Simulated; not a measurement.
Level of theory: DFT PBE, scalar-relativistic, plane waves, PAW.

Structure of In2Pt:

```yaml
crystal:
  lattice:
    - [0.00000, 3.23839, 3.23839]
    - [3.23839, 0.00000, 3.23839]
    - [3.23839, 3.23839, 0.00000]
  atoms:
    - { symbol: In, position: [0.25000, 0.25000, 0.25000] }
    - { symbol: In, position: [0.75000, 0.75000, 0.75000] }
    - { symbol: Pt, position: [0.00000, 0.00000, 0.00000] }
```

Cutoff 420 eV; k points 12×12×12 on the computed 3-atom cell (Γ-centred); Gaussian smearing, width 0.10 eV; no spin polarisation.

Levels along Γ–X–U | K–Γ–L–W–X, in eV from the Fermi level, sorted by energy at each point. Points in fractions of the primitive reciprocal vectors: Γ (0.000 0.000 0.000), X (0.500 0.000 0.500), U (0.625 0.250 0.625), K (0.375 0.375 0.750), L (0.500 0.500 0.500), W (0.500 0.250 0.750).
```csv
point,"k (1/Å, with 2π)",band 19,band 20,band 21,band 22,band 23,band 24,band 25
Γ,0.000,-2.73,-2.73,0.71,4.22,4.22,4.22,4.57
-,0.139,-2.77,-2.74,0.78,3.22,3.22,3.65,4.43
-,0.277,-2.87,-2.74,0.91,2.12,2.12,2.26,4.68
-,0.416,-3.03,-2.74,0.77,1.05,1.10,1.10,4.13
-,0.554,-3.29,-2.74,-0.64,0.19,0.19,1.16,3.77
-,0.693,-3.34,-2.74,-1.74,-0.59,-0.59,1.23,3.57
-,0.832,-3.08,-2.74,-2.33,-1.18,-1.18,1.27,3.47
X,0.970,-2.94,-2.74,-2.49,-1.43,-1.43,1.28,3.44
-,1.019,-2.93,-2.75,-2.52,-1.45,-1.41,1.33,3.47
-,1.068,-2.90,-2.78,-2.61,-1.51,-1.34,1.46,3.58
-,1.117,-2.86,-2.82,-2.75,-1.58,-1.23,1.62,3.76
-,1.166,-2.91,-2.86,-2.81,-1.66,-1.09,1.80,4.03
-,1.215,-2.99,-2.91,-2.73,-1.73,-0.92,1.97,4.38
-,1.264,-3.01,-2.95,-2.65,-1.79,-0.72,2.11,4.79
U,1.313,-3.04,-2.99,-2.54,-1.86,-0.51,2.23,5.27
K,1.313,-3.04,-2.99,-2.54,-1.86,-0.51,2.23,5.27
-,1.460,-3.16,-3.06,-2.12,-2.05,0.23,2.57,6.08
-,1.607,-3.07,-2.96,-2.10,-1.55,1.07,2.92,4.99
-,1.754,-3.01,-2.72,-1.44,-0.84,2.00,3.37,4.02
-,1.901,-2.93,-2.75,-0.20,-0.06,2.94,3.23,3.91
-,2.048,-2.83,-2.76,0.59,1.26,2.85,3.79,4.42
-,2.195,-2.76,-2.74,0.76,2.87,3.30,4.27,4.38
Γ,2.342,-2.73,-2.73,0.71,4.22,4.22,4.22,4.57
-,2.462,-2.75,-2.75,0.75,3.11,3.79,3.79,4.92
-,2.582,-2.78,-2.78,0.58,2.14,3.22,3.22,4.91
-,2.702,-2.81,-2.81,-0.26,2.04,2.68,2.68,4.56
-,2.822,-2.82,-2.82,-1.29,2.19,2.19,2.29,4.14
-,2.942,-2.79,-2.79,-2.16,1.79,1.79,2.57,3.75
-,3.062,-2.75,-2.75,-2.72,1.52,1.52,2.84,3.42
L,3.182,-2.92,-2.73,-2.73,1.43,1.43,3.07,3.17
-,3.280,-2.94,-2.73,-2.72,0.96,1.30,3.09,3.44
-,3.378,-3.03,-2.75,-2.70,0.15,0.93,3.08,3.86
-,3.476,-3.19,-2.76,-2.67,-0.65,0.43,3.27,4.07
-,3.574,-3.25,-2.77,-2.61,-1.33,-0.08,3.59,4.21
-,3.672,-3.13,-2.76,-2.54,-1.85,-0.53,3.97,4.34
-,3.770,-2.99,-2.72,-2.46,-2.23,-0.86,4.32,4.44
W,3.868,-2.92,-2.66,-2.42,-2.42,-0.98,4.49,4.49
-,3.937,-2.92,-2.66,-2.55,-2.27,-0.99,3.78,5.24
-,4.007,-2.93,-2.67,-2.65,-2.11,-1.03,3.13,4.96
-,4.076,-2.93,-2.76,-2.65,-1.93,-1.09,2.55,4.45
-,4.145,-2.93,-2.84,-2.65,-1.76,-1.18,2.05,4.02
-,4.215,-2.89,-2.89,-2.62,-1.60,-1.29,1.65,3.70
-,4.284,-2.92,-2.77,-2.54,-1.48,-1.39,1.38,3.50
X,4.353,-2.94,-2.74,-2.49,-1.43,-1.43,1.28,3.44
```

Spin-orbit coupling is left out, which matters for the bands of heavy elements.

A run of the PBE single point behind this (3 atoms in its input) took 38 s on one thread of Arm Neoverse V2. The command was `dft run input.yaml --threads 1 --pin off --max-ram 2560MiB --backend cpu --events-out ev --progress --plain --runs-dir out`. The host was shared with other jobs. The program was a development build.
